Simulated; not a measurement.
(001) slab cut from the bulk of TaSe2, P6_3/mmc (No. 194); the slab's formula is TaSe2:

```xyz
12
Lattice="3.4171 0.0000 0.0000 -1.7086 2.9593 0.0000 0.0000 0.0000 37.3308" Properties=species:S:1:pos:R:3 pbc="T T T"
Se    1.7086    0.9864    7.5000
Ta    0.0000    0.0000    9.1699
Se    1.7086    0.9864   10.8397
Se    0.0000    1.9729   13.8303
Ta    0.0000    0.0000   15.5002
Se    0.0000    1.9729   17.1701
Se    1.7086    0.9864   20.1607
Ta    0.0000    0.0000   21.8305
Se    1.7086    0.9864   23.5004
Se    0.0000    1.9729   26.4910
Ta    0.0000    0.0000   28.1609
Se    0.0000    1.9729   29.8308
```

All numbers below come from DFT PBEsol, scalar-relativistic, plane waves, PAW. Settings: cutoff 420 eV, Γ-centred mesh 12×12×1 on the computed 12-atom cell, Gaussian smearing of 0.10 eV; no spin polarisation. A dipole correction removes the field between periodic images along c.

Question: What forces act on the atoms?

Answer:
```tsv
atom	Fx (eV/Å)	Fy (eV/Å)	Fz (eV/Å)
Se1	0.000	0.000	-0.078
Ta2	0.000	0.000	0.153
Se3	0.000	0.000	-0.075
Se4	0.000	0.000	-0.007
Ta5	0.000	0.000	0.019
Se6	0.000	0.000	-0.013
Se7	0.000	0.000	0.013
Ta8	0.000	0.000	-0.019
Se9	0.000	0.000	0.007
Se10	0.000	0.000	0.075
Ta11	0.000	0.000	-0.153
Se12	0.000	0.000	0.078
```

Spin–orbit coupling is left out, which can shift energies with elements as heavy as these.

Wall time of the runs: PBEsol single point (12 atoms), 98 s; PBEsol cell relaxation (6 atoms), 2.6 min. They ran on one thread (processor not recorded). This isn't a like-for-like benchmark. The program was a development build.
